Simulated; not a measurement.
**Hf5Ge3: one candidate structure**

Where does Hf5Ge3 go from the start given, structure listed in a database for this formula (P6_3/mcm, No. 193)?

Program: an electronic-structure code. Level of theory: DFT PBE, scalar-relativistic, plane waves, PAW. These are calculated values, not measurements.

## (1) The structure to begin with

Symmetry: P6_3/mcm, No. 193, hexagonal system. Conventional cell: a = 7.942 Å, b = 7.942 Å, c = 5.526 Å, α = 90.00°, β = 90.00°, γ = 120.00°. Hf (site symmetry 32) has 2 Hf at 2.76 Å and 6 Ge at 2.82 Å as nearest neighbours. Around Hf (site symmetry m2m) lie 5 Ge at 2.72 to 2.97 Å. Ge (site symmetry m2m) is surrounded by 9 Hf at 2.72 to 2.97 Å.

Coordinates:

```
Hf Ge
1.0
     7.94169    0.00000    0.00000
    -3.97084    6.87770    0.00000
     0.00000    0.00000    5.52628
Hf Ge
10 6
Direct
  0.33333 0.66667 0.00000
  0.66667 0.33333 0.50000
  0.66667 0.33333 0.00000
  0.33333 0.66667 0.50000
  0.25308 0.00000 0.25000
  0.25308 0.25308 0.75000
  0.00000 0.74692 0.75000
  0.00000 0.25308 0.25000
  0.74692 0.74692 0.25000
  0.74692 0.00000 0.75000
  0.61077 0.00000 0.25000
  0.61077 0.61077 0.75000
  0.00000 0.38923 0.75000
  0.00000 0.61077 0.25000
  0.38923 0.38923 0.25000
  0.38923 0.00000 0.75000
```

## (2) A first look at the start

The input, input.yaml:

```yaml
crystal:
  lattice:
    - [7.941686039, 0.0, 0.0]
    - [-3.9708430195, 6.8777018587, 0.0]
    - [0.0, 0.0, 5.52627698]
  atoms:
    - { symbol: Hf, position: [0.33333333, 0.66666667, 0.0] }
    - { symbol: Hf, position: [0.66666667, 0.33333333, 0.5] }
    - { symbol: Hf, position: [0.66666667, 0.33333333, 0.0] }
    - { symbol: Hf, position: [0.33333333, 0.66666667, 0.5] }
    - { symbol: Hf, position: [0.25307803, 0.0, 0.25] }
    - { symbol: Hf, position: [0.25307803, 0.25307803, 0.75] }
    - { symbol: Hf, position: [0.0, 0.74692197, 0.75] }
    - { symbol: Hf, position: [0.0, 0.25307803, 0.25] }
    - { symbol: Hf, position: [0.74692197, 0.74692197, 0.25] }
    - { symbol: Hf, position: [0.74692197, 0.0, 0.75] }
    - { symbol: Ge, position: [0.61077276, 0.0, 0.25] }
    - { symbol: Ge, position: [0.61077276, 0.61077276, 0.75] }
    - { symbol: Ge, position: [0.0, 0.38922724, 0.75] }
    - { symbol: Ge, position: [0.0, 0.61077276, 0.25] }
    - { symbol: Ge, position: [0.38922724, 0.38922724, 0.25] }
    - { symbol: Ge, position: [0.38922724, 0.0, 0.75] }
basis:
  ecutwfc: 420
kpoints:
  mp_grid: { grid: [3, 3, 4] }
hamiltonian:
  xc: pbe
scf:
  occupations: { method: gaussian, width: 0.1 }
  lower_state_search: "off"
output:
  forces: true
  stress: true
  eigenvalues: true
```

Started as:

```console
> dft run input.yaml --threads 1 --pin off --max-ram 2560MiB --backend cpu --events-out ev --progress --plain --runs-dir out
```

The log of the run (excerpt; [...] marks lines left out):

```text
[...]
SCF converged after 11 iterations
Free energy (F): -182994.081589 eV
[...]
E sigma→0 (E₀):  -182994.048823 eV
Entropy (-TS):   -0.065531 eV (-4.096 meV/atom)
Fermi energy:    19.018862 eV
[...]
--- Forces (eV/Å), atoms counted from 1 ---
  atom   1  Hf     0.00000000     0.00000000     0.00000000
  atom   2  Hf     0.00000000    -0.00000000     0.00000000
  atom   3  Hf    -0.00000000     0.00000000     0.00000000
  atom   4  Hf     0.00000000     0.00000000     0.00000000
  atom   5  Hf    -0.21492805     0.00000000     0.00000000
  atom   6  Hf    -0.10746402    -0.18613315     0.00000000
  atom   7  Hf    -0.10746402     0.18613315     0.00000000
  atom   8  Hf     0.10746402    -0.18613315     0.00000000
[...]
--- Stress (GPa, compression-positive) ---
        3.416156       0.000000       0.000000
        0.000000       3.416156       0.000000
        0.000000       0.000000       2.706985
  P = ⅓ Tr σ = 3.1798 GPa (31.798 kbar)
--- Band table (eV; the first three rows and the last of 9) ---
[...]
```

Wall time 33 s (1 thread of Intel Xeon 6975P-C (Granite Rapids), shared host); peak memory 0.94 GiB.

The probe gives pressure 3.2 GPa, largest force 0.21 eV/Å, gap on this mesh none (metal). By this gap the next run takes a mesh of 6×6×8.

## (3) The relaxation

input.yaml, as its differences from that of step 2:

```diff
@@ -25,3 +25,3 @@
 kpoints:
-  mp_grid: { grid: [3, 3, 4] }
+  mp_grid: { grid: [6, 6, 8] }
 hamiltonian:
@@ -30,3 +30,2 @@
   occupations: { method: gaussian, width: 0.1 }
-  lower_state_search: "off"
 output:
@@ -35 +34,6 @@
   eigenvalues: true
+relax:
+  adjacent_minimum: "off"
+  f_tol: 0.01
+  max_steps: 80
+  cell: { stress_tol: 0.05 }
```

Started as:

```console
> dft run input.yaml --threads 1 --pin off --max-ram 2560MiB --backend cpu --events-out ev --progress --plain --runs-dir out
```

The log of the run:

```text
Warning: RAYON_NUM_THREADS=1 ignored (pool sized by the plan → 1); use --threads N
Engine: dft, x86_64-unknown-linux-gnu
Pseudopotentials: kind: paw
Pseudopotential: Hf, paw, valence charge 26, recommended cutoff 420 eV (normal), Hf.paw
Pseudopotential: Ge, paw, valence charge 14, recommended cutoff 420 eV (normal), Ge.paw
Functional definition: PBE
  parameter kappa = 0.804
  parameter beta = 0.06672455060314922
  exchange = pbe_x(kappa = kappa, mu = beta*pi^2/3)
  correlation = pbe_c(beta = beta)
Crystal: 16 atoms, lattice volume = 301.848 Å³
Basis set: ecut = 420 eV, 5893 PW (Γ), exchange–correlation on 108×108×80 points (8 copies of the dense FFT grid, shifted against one another)
Bands: 207, of which v1, the nominal top of the filled ones, is band 172 counted from 1 (171 counted from 0)
Symmetry: 24 space group operations
Space group: P63/mcm (ITA 193), of the structure as read, at distance tolerance 6.7e-5 Å
k-points: 35 of 288
Non-local potential: Hf, projectors of the file, l = 0: 3, l = 1: 2, l = 2: 2, l = 3: 3
Non-local potential: Ge, projectors of the file, l = 0: 2, l = 1: 2, l = 2: 3, l = 3: 1
PAW form: soft (Blöchl's): semilocal exchange-correlation on the pseudo side does not see the compensation charge
PAW one-centre angular grid: Hf, 590 points (default); XC on 64 Gauss nodes
PAW one-centre angular grid: Ge, 590 points (default); XC on 64 Gauss nodes
Initial density: superposition of atomic densities (neutral atoms: chi_scale 0, normalization atom), corrected by the library's trained network
Initial wavefunctions: pseudopotential atomic-orbital guess
Functional: x = pbe(κ = 0.804, μ = 0.2195149727645171), c = pbe(β = 0.06672455060314922)
SCF iter   1: F=—  HF=-182994.236130 eV  |F-HF|=—  |Δ(HF+E_count)|=         —  Δρ=4.61e-3  dr2=3.77e-1  ethr=1.77e-3  ⟨swp⟩=4.9  Hψ=21171  notcnv=0  defer=223
preconditioner: auto → Kerker (q_TF=auto, 2.788 Å⁻¹)  [metal: Δε(μ)=0.032 eV  Ē_g=19.082 eV  σ=0.100 eV  W_gap=0.18  n_scr=124 (ndim 8)  ℏωp=38.5 eV  f_vac=0.000  D(μ)=5.16/eV (n_scr^D=26)]
SCF iter   2: F=—  HF=-182994.208303 eV  |F-HF|=—  |Δ(HF+E_count)|=   2.78e-2  Δρ=2.67e-3  dr2=1.33e-1  ethr=1.10e-4  ⟨swp⟩=1.1  Hψ=8368  notcnv=0  defer=378
SCF iter   3: F=—  HF=-182994.196912 eV  |F-HF|=—  |Δ(HF+E_count)|=   1.14e-2  Δρ=1.06e-3  dr2=1.64e-2  ethr=3.88e-5  ⟨swp⟩=2.0  Hψ=8390  notcnv=0  defer=378
SCF iter   4: F=—  HF=-182994.190684 eV  |F-HF|=—  |Δ(HF+E_count)|=   6.23e-3  Δρ=7.39e-4  dr2=5.13e-3  ethr=4.77e-6  ⟨swp⟩=2.0  Hψ=12110  notcnv=0  defer=378
SCF iter   5: F=—  HF=-182994.189101 eV  |F-HF|=—  |Δ(HF+E_count)|=   1.58e-3  Δρ=1.92e-4  dr2=4.87e-4  ethr=1.49e-6  ⟨swp⟩=2.0  Hψ=7205  notcnv=0  defer=378
SCF iter   6: F=—  HF=-182994.189043 eV  |F-HF|=—  |Δ(HF+E_count)|=   5.84e-5  Δρ=1.02e-4  dr2=3.81e-5  ethr=1.42e-7  ⟨swp⟩=2.0  Hψ=12312  notcnv=0  defer=378
SCF iter   7: F=—  HF=-182994.189068 eV  |F-HF|=—  |Δ(HF+E_count)|=   2.50e-5  Δρ=7.55e-5  dr2=1.48e-5  ethr=1.11e-8  ⟨swp⟩=2.4  Hψ=12812  notcnv=0  defer=606
SCF iter   8: F=—  HF=-182994.189043 eV  |F-HF|=—  |Δ(HF+E_count)|=   2.51e-5  Δρ=2.14e-5  dr2=1.80e-6  ethr=4.31e-9  ⟨swp⟩=2.1  Hψ=12351  notcnv=0  defer=612
SCF iter   9: F=—  HF=-182994.189043 eV  |F-HF|=—  |Δ(HF+E_count)|=   3.40e-7  Δρ=1.21e-5  dr2=4.96e-7  ethr=5.24e-10  ⟨swp⟩=2.0  Hψ=12311  notcnv=0  defer=612
SCF iter  10: F=—  HF=-182994.189043 eV  |F-HF|=—  |Δ(HF+E_count)|=   2.51e-8  Δρ=6.52e-6  dr2=1.09e-7  ethr=1.44e-10  ⟨swp⟩=2.0  Hψ=12102  notcnv=0  defer=612
SCF iter  11: F=-182994.189043 eV  HF=-182994.189043 eV  |F-HF|=3.61e-9  |Δ(HF+E_count)|=   2.67e-8  Δρ=1.08e-6  dr2=2.72e-9  ethr=2.91e-11  ⟨swp⟩=9.1  Hψ=31768  notcnv=0
SCF 1 converged in 11 iterations: F = -182994.189043 eV  dr2 = 2.72e-9
relax step   1: F+E_penalty+E_count = -182994.18904254 eV  Δ(F+E_penalty+E_count) = +0.000e0 eV  max|allowed force component| = 1.461e-1 eV/Å  Δτ_max = 0.0000 Å  P = +3.018 GPa  Ω = 301.848 Å³  (11 SCF iters, dr2 threshold 1.00e-7 eV, accepted)
[... 17 lines left out ...]
relax step   2: F+E_penalty+E_count = -182993.96734531 eV  Δ(F+E_penalty+E_count) = +2.217e-1 eV  max|allowed force component| = 2.897e-1 eV/Å  Δτ_max = 0.0330 Å  P = -5.609 GPa  Ω = 322.166 Å³  energy of the carried Pulay correction = -5.432e-3 eV  (10 SCF iters, dr2 threshold 1.60e-6 eV, rejected (line search))
[... 18 lines left out ...]
relax step   3: F+E_penalty+E_count = -182994.24946807 eV  Δ(F+E_penalty+E_count) = -6.043e-2 eV  max|allowed force component| = 3.710e-2 eV/Å  Δτ_max = 0.0141 Å  P = -0.205 GPa  Ω = 308.488 Å³  energy of the carried Pulay correction = -1.815e-3 eV  (13 SCF iters, accepted)
[... 12 lines left out ...]
relax step   4: F+E_penalty+E_count = -182994.25023653 eV  Δ(F+E_penalty+E_count) = -7.685e-4 eV  max|allowed force component| = 1.355e-2 eV/Å  Δτ_max = 0.0030 Å  P = -0.006 GPa  Ω = 308.079 Å³  energy of the carried Pulay correction = -1.704e-3 eV  (8 SCF iters, dr2 threshold 1.21e-7 eV, accepted)
[... 10 lines left out ...]
relax step   5: F+E_penalty+E_count = -182994.25029287 eV  Δ(F+E_penalty+E_count) = -5.634e-5 eV  max|allowed force component| = 2.083e-3 eV/Å  Δτ_max = 0.0014 Å  P = +0.007 GPa  Ω = 308.062 Å³  energy of the carried Pulay correction = -1.700e-3 eV  (6 SCF iters, dr2 threshold 1.15e-8 eV, accepted)
[... 11 lines left out ...]
relax step   6: F+E_penalty+E_count = -182994.25196117 eV  Δ(F+E_penalty+E_count) = -1.668e-3 eV  max|allowed force component| = 2.099e-3 eV/Å  Δτ_max = 0.0000 Å  P = +0.007 GPa  Ω = 308.062 Å³  stress off target by 1.59e-2 GPa  SCF on the basis re-selected at this cell (its energy is not comparable with the rows above)  (8 SCF iters)
basis re-selected at this cell: Δ(F+E_penalty+E_count) = -1.668e-3 eV, ΔP = -0.000 GPa vs the last step (what re-selecting the basis moved, of the pressure what is left beyond the Pulay correction that the steps carried, after the strain that the cell walked since its last selection, with what the two solves' SCF thresholds leave and, on support functions, any second-order correction that the steps lacked; it is no measure of the basis error at this ecutwfc). This SCF's stress stands 1.59e-2 GPa from its target on what of the cell is left free (relax.cell.stress_tol is 5.00e-2 GPa) and its largest allowed force component is 2.10e-3 eV/Å (relax.f_tol is 1.00e-2 eV/Å): within both
SCF converged after 8 iterations
Free energy (F): -182994.251961 eV
Harris-Foulkes:  -182994.251961 eV  (|F-HF|=5.82e-11)
Internal energy: -182994.223170 eV  (E = F + TS)
E sigma→0 (E₀):  -182994.237566 eV
Entropy (-TS):   -0.028791 eV (-1.799 meV/atom)
Fermi energy:    18.649898 eV
--- Per-component energies (eV) ---
  E_band       = -10.030880
  E_kinetic    = 4914.611303
  E_local      = -63552.105135  (includes V_loc(G=0)·N_el)
  E_nonlocal   = -9931.267907
  E_hartree    = 29630.829013
  E_xc         = -3460.039266
  E_vxc        = -3059.476930  (∫ρ·V_xc dr)
  E_paw        = -81393.776260  (= ΣΔE_a)
  E_vpaw       = 12356.547870  (= ΣTr[D̂ρ^β])
  E_aug_tail   = 0.001792  (compensation charges beyond the density's cutoff)
  E_ewald      = -59202.476711
  E_smearing   = -0.028791  (= −TS)
  E_closure    = -0.000000  (closes the sum)
  Σ components = -182994.251961   (vs F -182994.251961, Δ=0.00e0)
--- Forces (eV/Å), atoms counted from 1 ---
  atom   1  Hf    -0.00000000     0.00000000     0.00000000
  atom   2  Hf    -0.00000000    -0.00000000     0.00000000
  atom   3  Hf     0.00000000    -0.00000000    -0.00000000
  atom   4  Hf    -0.00000000     0.00000000    -0.00000000
  atom   5  Hf     0.00209897    -0.00000000    -0.00000000
  atom   6  Hf     0.00104949     0.00181776     0.00000000
  atom   7  Hf     0.00104949    -0.00181776     0.00000000
  atom   8  Hf    -0.00104949     0.00181776    -0.00000000
  atom   9  Hf    -0.00104949    -0.00181776    -0.00000000
  atom  10  Hf    -0.00209897     0.00000000     0.00000000
  atom  11  Ge    -0.00150490    -0.00000000    -0.00000000
  atom  12  Ge    -0.00075245    -0.00130328     0.00000000
  atom  13  Ge    -0.00075245     0.00130328    -0.00000000
  atom  14  Ge     0.00075245    -0.00130328     0.00000000
  atom  15  Ge     0.00075245     0.00130328    -0.00000000
  atom  16  Ge     0.00150490     0.00000000     0.00000000
  max |Σ_I F_I| component: 3.47e-18 eV/Å
--- Stress (GPa, compression-positive) ---
        0.015934       0.000000      -0.000000
       -0.000000       0.015934       0.000000
       -0.000000       0.000000      -0.012221
  P = ⅓ Tr σ = 0.0065 GPa (0.065 kbar)
--- Band table (eV; the first three rows and the last of 35) ---
  k-point 0: bands = ["-43.5774", "-43.5698", "-43.5698", "-43.5637", "-43.5631", "-43.5631", "-42.8908", "-42.8907", "-42.7874", "-42.7874", "-12.3804", "-12.3577", "-12.3410", "-12.3126", "-12.3126", "-12.3032", "-12.2706", "-12.2706", "-12.2545", "-12.2545", "-12.1974", "-12.1974", "-12.1946", "-12.1946", "-12.1939", "-12.1869", "-12.1749", "-12.1749", "-12.1405", "-12.0515", "-11.6627", "-11.6627", "-11.6599", "-11.6599", "-11.5119", "-11.5119", "-11.5113", "-11.5113", "-10.8995", "-10.8976", "-5.4520", "-5.4512", "-5.4484", "-5.4484", "-5.4462", "-5.4456", "-5.4456", "-5.4454", "-5.4454", "-5.4408", "-5.4264", "-5.4264", "-5.4260", "-5.4260", "-5.4214", "-5.4214", "-5.4214", "-5.4209", "-5.4158", "-5.4158", "-5.4157", "-5.4157", "-5.4121", "-5.4101", "-5.4049", "-5.4045", "-5.4045", "-5.4013", "-5.4013", "-5.3968", "6.3995", "6.4027", "6.4027", "6.4040", "6.4062", "6.4077", "6.4116", "6.4116", "6.4120", "6.4120", "6.4127", "6.4127", "6.4556", "6.4556", "6.4563", "6.4563", "6.4565", "6.4595", "6.4612", "6.4612", "6.4634", "6.4661", "6.4661", "6.4687", "6.4687", "6.4699", "6.4702", "6.4704", "6.4704", "6.4714", "6.4744", "6.4744", "6.4772", "6.4780", "6.4780", "6.4788", "6.4801", "6.4801", "6.4806", "6.4807", "6.4811", "6.4811", "7.1150", "7.1270", "7.1402", "7.1402", "7.1407", "7.1407", "7.1524", "7.1524", "7.1548", "7.1548", "7.1585", "7.1688", "7.1700", "7.1724", "7.1728", "7.1740", "7.1743", "7.1763", "7.1892", "7.1892", "7.1894", "7.1894", "7.2323", "7.2323", "7.2339", "7.2339", "7.2577", "7.2587", "7.5894", "9.4148", "9.4148", "10.1723", "10.1723", "10.5021", "12.7695", "13.8409", "14.1269", "14.1269", "14.3302", "14.7837", "14.7837", "15.3093", "15.3093", "15.7734", "15.7734", "16.6225", "16.7986", "16.7986", "16.8103", "16.8103", "16.9005", "16.9462", "17.0104", "17.2289", "17.2289", "17.3521", "17.4812", "17.9267", "17.9267", "17.9978", "18.6922", "19.1483", "19.1483", "19.2098", "19.2442", "19.2442", "19.8039", "19.8039", "20.4425", "21.3563", "21.3563", "21.4016", "21.4016", "22.0549", "22.0713", "22.0713", "22.1050", "22.2306", "22.2306", "22.2493", "22.2493", "22.2960", "22.4542", "22.5253", "22.6101", "22.6101", "22.9725", "23.2503", "23.2503", "23.2979", "23.2979", "23.3968", "23.3968", "23.5497", "23.8277"]
[... 3 lines left out ...]
--- Relaxed structure (5 steps of the walk, 4 accepted, 1 SCFs on fresh bases) ---
  F+E_penalty+E_count = -182994.25196117 eV   max|allowed force component| = 2.099e-3 eV/Å   (the final SCF, on the basis selected at the relaxed cell)
  cell:  # Å, volume = 308.0617 Å³
    - [7.998756708535537, 0.0, 0.0]
    - [-3.9993783542677686, 6.927126508282977, 0.0]
    - [0.0, 0.0, 5.559838038256306]
  atoms:
    - { symbol: Hf, position: [0.33333333333333337, 0.6666666666666667, -6.171425998965638e-36] }
    - { symbol: Hf, position: [0.6666666666666667, 0.33333333333333337, 0.5000000000000001] }
    - { symbol: Hf, position: [0.6666666666666667, 0.33333333333333337, 5.445375881440269e-36] }
    - { symbol: Hf, position: [0.33333333333333337, 0.6666666666666667, 0.5000000000000001] }
    - { symbol: Hf, position: [0.25168633716986877, -3.941004549061849e-20, 0.25000000000000006] }
    - { symbol: Hf, position: [0.25168633716986877, 0.25168633716986877, 0.7500000000000001] }
    - { symbol: Hf, position: [5.551115123125783e-17, 0.7483136628301316, 0.7500000000000001] }
    - { symbol: Hf, position: [0.0, 0.25168633716986877, 0.25000000000000006] }
    - { symbol: Hf, position: [0.7483136628301315, 0.7483136628301316, 0.25000000000000006] }
    - { symbol: Hf, position: [0.7483136628301315, -3.941004549061849e-20, 0.7500000000000001] }
    - { symbol: Ge, position: [0.6102655298010689, -3.941004549061849e-20, 0.25000000000000006] }
    - { symbol: Ge, position: [0.6102655298010689, 0.6102655298010689, 0.7500000000000001] }
    - { symbol: Ge, position: [-2.7755575615628914e-17, 0.38973447019893137, 0.7500000000000001] }
    - { symbol: Ge, position: [0.0, 0.6102655298010689, 0.25000000000000006] }
    - { symbol: Ge, position: [0.38973447019893137, 0.38973447019893137, 0.25000000000000006] }
    - { symbol: Ge, position: [0.3897344701989314, -3.941004549061849e-20, 0.7500000000000001] }
```

It took 16 min on 1 thread of Intel Xeon 6975P-C (Granite Rapids), shared host; peak memory 1.8 GiB.

Relaxation path:

| step | energy from step 1 (eV/cell) | largest force component (eV/Å) | pressure (GPa) | volume (Å³) |
| --- | --- | --- | --- | --- |
| 1 | 0.0000 | 0.1461 | 3.02 | 301.85 |
| 2 | 0.2217 | 0.2897 | -5.61 | 322.17 |
| 3 | -0.0604 | 0.0371 | -0.20 | 308.49 |
| 4 | -0.0612 | 0.0135 | -0.01 | 308.08 |
| 5 | -0.0612 | 0.0021 | 0.01 | 308.06 |
| 6 | -0.0629 | 0.0021 | 0.01 | 308.06 |

Step 1 is the start. Step 6 repeats the geometry before it on a plane-wave basis chosen anew for that cell, so its energy need not be comparable with the rows above. Step 2 was tried and not accepted.

|  | before | after | change |
| --- | --- | --- | --- |
| a (Å) | 7.942 | 7.999 | +0.7 % |
| b (Å) | 7.942 | 7.999 | +0.7 % |
| c (Å) | 5.526 | 5.560 | +0.6 % |
| volume (Å³/atom) | 18.87 | 19.25 | +2.1 % |
| shortest distance (Å) | 2.717 | 2.738 | +0.8 % |
| space group (0.01 Å) | P6_3/mcm | P6_3/mcm | same |

The run keeps the 24 symmetry operations of the start, so it could not have lowered the symmetry.

## (4) Variant: xc revpbe, preconditioner resta, ecutwfc left out

The input, input.yaml:

```yaml
crystal:
  lattice:
    - [7.9987567085, 0.0, 0.0]
    - [-3.9993783543, 6.9271265083, 0.0]
    - [0.0, 0.0, 5.5598380383]
  atoms:
    - { symbol: Hf, position: [0.3333333333, 0.6666666667, 0.0] }
    - { symbol: Hf, position: [0.6666666667, 0.3333333333, 0.5] }
    - { symbol: Hf, position: [0.6666666667, 0.3333333333, 0.0] }
    - { symbol: Hf, position: [0.3333333333, 0.6666666667, 0.5] }
    - { symbol: Hf, position: [0.2516863372, 0.0, 0.25] }
    - { symbol: Hf, position: [0.2516863372, 0.2516863372, 0.75] }
    - { symbol: Hf, position: [0.0, 0.7483136628, 0.75] }
    - { symbol: Hf, position: [0.0, 0.2516863372, 0.25] }
    - { symbol: Hf, position: [0.7483136628, 0.7483136628, 0.25] }
    - { symbol: Hf, position: [0.7483136628, 0.0, 0.75] }
    - { symbol: Ge, position: [0.6102655298, 0.0, 0.25] }
    - { symbol: Ge, position: [0.6102655298, 0.6102655298, 0.75] }
    - { symbol: Ge, position: [0.0, 0.3897344702, 0.75] }
    - { symbol: Ge, position: [0.0, 0.6102655298, 0.25] }
    - { symbol: Ge, position: [0.3897344702, 0.3897344702, 0.25] }
    - { symbol: Ge, position: [0.3897344702, 0.0, 0.75] }
kpoints:
  mp_grid: { grid: [6, 6, 8] }
hamiltonian:
  xc: revpbe
scf:
  occupations: { method: gaussian, width: 0.1 }
  mixing: { preconditioner: resta }
output:
  forces: true
  eigenvalues: true
  stress: true
```

Started as:

```console
> dft run input.yaml --threads 1 --pin off --max-ram 2560MiB --backend cpu --events-out ev --progress --plain --runs-dir out
```

The log of the run (excerpt; [...] marks lines left out):

```text
Warning: RAYON_NUM_THREADS=1 ignored (pool sized by the plan → 1); use --threads N
[...]
[... 3 set-up lines as earlier in the session ...]
Functional definition: revPBE
[...]
Crystal: 16 atoms, lattice volume = 308.062 Å³
Basis set: ecut = 420 eV, 6025 PW (Γ), exchange–correlation on 108×108×80 points (8 copies of the dense FFT grid, shifted against one another)
Bands: 207, of which v1, the nominal top of the filled ones, is band 172 counted from 1 (171 counted from 0)
[... 1 set-up line as earlier in the session ...]
Space group: P63/mcm (ITA 193), of the structure as read, at distance tolerance 6.8e-5 Å
k-points: 35 of 288
[...]
SCF converged after 8 iterations
Free energy (F): -183106.785420 eV
[...]
E sigma→0 (E₀):  -183106.771078 eV
Entropy (-TS):   -0.028685 eV (-1.793 meV/atom)
Fermi energy:    18.734873 eV
[...]
--- Forces (eV/Å), atoms counted from 1 ---
  atom   1  Hf     0.00000000    -0.00000000     0.00000000
  atom   2  Hf    -0.00000000     0.00000000     0.00000000
  atom   3  Hf    -0.00000000     0.00000000     0.00000000
  atom   4  Hf     0.00000000    -0.00000000     0.00000000
  atom   5  Hf    -0.02829146    -0.00000000     0.00000000
  atom   6  Hf    -0.01414573    -0.02450112     0.00000000
  atom   7  Hf    -0.01414573     0.02450112     0.00000000
  atom   8  Hf     0.01414573    -0.02450112     0.00000000
[...]
--- Stress (GPa, compression-positive) ---
        2.107948      -0.000000       0.000000
        0.000000       2.107948       0.000000
        0.000000       0.000000       2.024806
  P = ⅓ Tr σ = 2.0802 GPa (20.802 kbar)
--- Band table (eV; the first three rows and the last of 35) ---
[...]
```

Run time: 99 s. Hardware: 1 thread of Intel Xeon 6975P-C (Granite Rapids), shared host; peak memory 1.7 GiB.

```csv
run,ending,energy change,pressure (GPa),gap (eV),force (eV/Å),cycles,time
step 3,converged,-,0.0,0.00,0.00,-,16 min
variant,converged,not comparable,2.1,0.00,0.03,8,99 s
```

Total energies don't compare across a change of functional; the pressure goes from 0.0 to 2.1 GPa and the largest force goes from 0.00 to 0.03 eV/Å. At this fixed cell a higher pressure means that this functional prefers a larger volume than the reference.

## (5) Results

Formation energies count from the elements, computed with the same settings in runs not shown here.

| quantity | value |
| --- | --- |
| cell | a = 7.999 Å, b = 7.999 Å, c = 5.560 Å, α = 90.00°, β = 90.00°, γ = 120.00° |
| space group | P6_3/mcm (No. 193) |
| volume | 19.25 Å³/atom |
| gap on the mesh | none (metal) |
| formation energy from the elements | -0.671 eV/atom |

In words: The space group stayed P6_3/mcm, and from the first guess the volume went from 18.87 to 19.25 Å³/atom. With -0.67 eV/atom it lies under the elements, which doesn't yet make it stable against other compounds of them. The runs treat Hf without spin-orbit coupling.
